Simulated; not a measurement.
## CdAg: strain and displacement

```
Cd Ag
1.0
     3.33000    0.00000    0.00000
     0.00000    3.33000    0.00000
     0.00000    0.00000    3.33000
Cd Ag
1 1
Direct
  0.50000 0.50000 0.50000
  0.00000 0.00000 0.00000
```

Atom numbers follow the list: Cd1, Ag2.

The cell is COD entry 9008796, as deposited and not checked against the literature; nothing was relaxed.

Method: DFT, PBE, all-electron LAPW, scalar-relativistic.

Settings: a Γ-centred 10×10×10 k mesh, Fermi–Dirac smearing of 0.03 eV, basis error target 0.25 meV/atom, no spin polarisation.

The unchanged cell is at 4.24 GPa.

In a metal, stresses and small energies carry noise from the k mesh.

x, y and z are the Cartesian axes of the cell as listed; fractional coordinates follow a strain, and an engineering shear is twice the off-diagonal strain component.

**Question.** One change gave: energy change under 1 meV/atom; stress change (xx, yy, zz, yz, xz, xy) -0.01, -0.01, 0.12, 0.00, 0.00, 0.70 GPa, compression positive. Which change was it?
A. atom 1 (Cd) moved by (0.0000, 0.0000, 0.0300) Å
B. z strained by -3 % at fixed volume
C. xy engineering shear strain of -1.5 %

**Answer.** C. For z strained by -3 % at fixed volume: energy change -3 meV/atom; stress change (xx, yy, zz, yz, xz, xy) 0.18, 0.18, -0.27, 0.00, 0.00, 0.00 GPa, compression positive. For atom 1 (Cd) moved by (0.0000, 0.0000, 0.0300) Å: energy change under 1 meV/atom; stress change (xx, yy, zz, yz, xz, xy) 0.04, 0.04, 0.01, 0.00, 0.00, 0.00 GPa, compression positive; change of the force on Cd1 (0.000, 0.000, -0.119) eV/Å.

**Question.** What force constant does this one finite step give for Cd1 along its displacement (all its periodic images move with it)?

**Answer.** k = −ΔF·u/|u|² = 3.96 eV/Å², so the force pulls the atom back.

Cost: 4 timed runs behind this (inputs of 2 atoms) took 25 to 45 s of wall time each, on one thread (processor not recorded). The program was a development build.
